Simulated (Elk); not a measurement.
# Density of states of YAl$_{3}$

```
Y Al
1.0
     4.24003    0.00000    0.00000
     0.00000    4.24003    0.00000
     0.00000    0.00000    4.24003
Y Al
1 3
Direct
  0.00000 0.00000 0.00000
  0.00000 0.50000 0.50000
  0.50000 0.50000 0.00000
  0.50000 0.00000 0.50000
```

Structure from Materials Project entry mp-11231 (possibly hypothetical), not relaxed further.

Level of theory: DFT, PBE, all-electron APW+lo, Dirac cores, scalar-relativistic bands (Elk 11.2.3 with local patches).

Settings: a Γ-centred 8×8×8 k mesh, Fermi–Dirac smearing of 0.0816 eV, R·Kmax = 8 on the mean sphere radius, lmax = 10, no spin polarisation; Elk's stock basis has no local orbital for empty d or f shells, so empty levels can lie too high; no run of a second program bears this one out, and levels, gaps and moments can depend on Elk's basis and start.

(1) Where is the centre of the filled Y d states between -15 eV and the top of the filled states?

(2) Tabulate the density of states.

Results:

(1) -2.08 eV from the Fermi level.

(2) States per eV and cell, averaged over 0.6 eV, from -5.5 to 3.5 eV, with energies (bin centres) from the Fermi level; empty bins are left out. The partial columns, the largest 4 alone, are parts inside the muffin-tin spheres by angular momentum, or the part between the spheres (interstitial), summed over atoms of an element.
```tsv
E (eV)	total	interstitial	Y d	Al p	Al s
-5.3	1.44	0.83	0.04	0.11	0.38
-4.8	1.71	0.96	0.07	0.11	0.50
-4.2	1.27	0.72	0.07	0.11	0.32
-3.6	1.06	0.61	0.08	0.13	0.20
-3.0	1.57	0.95	0.12	0.26	0.16
-2.4	1.78	1.09	0.15	0.36	0.08
-1.9	3.16	1.91	0.39	0.67	0.05
-1.3	2.22	1.30	0.34	0.45	0.04
-0.7	1.32	0.74	0.25	0.24	0.03
-0.1	1.38	0.76	0.24	0.23	0.07
0.5	1.27	0.69	0.18	0.20	0.12
1.0	2.41	1.29	0.39	0.37	0.19
1.6	1.64	0.89	0.29	0.24	0.10
2.2	2.15	1.09	0.51	0.23	0.13
2.8	3.29	1.59	0.92	0.30	0.17
3.3	3.28	1.48	1.07	0.30	0.17
```

Timing: the Elk run behind this (4 atoms in its input) took 3.1 min of wall time on one thread (processor not recorded). The command was `OMP_NUM_THREADS=1 elk`.
